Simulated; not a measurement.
CrB

CrB is taken in the coordinates of a database entry, unrelaxed (space group Cmcm), 4 atoms in the cell. Forces or pressure are large there, so the entry is far from the computed equilibrium and may be faulty or of a sample under other conditions. Source: COD entry 2310092, which need not be the ambient phase.

```
B Cr
1.0
     1.48000   -3.90500    0.00000
     1.48000    3.90500    0.00000
     0.00000    0.00000    2.94000
B Cr
2 2
Direct
  0.55000 0.45000 0.75000
  0.45000 0.55000 0.25000
  0.85400 0.14600 0.75000
  0.14600 0.85400 0.25000
```

Numbers behind element symbols give the atom's place in this list.

Computed with DFT, PBE, PAW, plane waves, scalar-relativistic.

| Item | Value |
| --- | --- |
| Plane-wave cutoff | 420 eV |
| k-point mesh | 8×8×8 (Γ-centred) |
| Occupations | Fermi–Dirac smearing, 0.1 eV |

Only collinear orders within this cell were tried; the true ground state may need a larger cell.

Plain SCF: the run stops at the first self-consistent solution.

Task: The cell was converged 14 times from various starts and settings. Describe the lowest state found.

Result: Non-magnetic, no gap on the k-mesh.

Task: Which atoms feel the largest force in the lowest state, and how large is it?

Result: B1, B2: 2.18 eV/Å.

Machine: 2 threads of x86-64 server CPU, on a shared host.

Task: About how long does the run “opposed moments +-, plain SCF [Cr3 3.00, Cr4 -3.00 μB]” take there, and how much memory does it need?

Result: 14 s, 0.47 GiB (18 iterations, 105 k-points after symmetry).

Of two timed runs behind this (inputs of 4 atoms), the shorter took 6.3 s of wall time and the longer 14 s, on 2 threads (processor not recorded). The program was a development build.
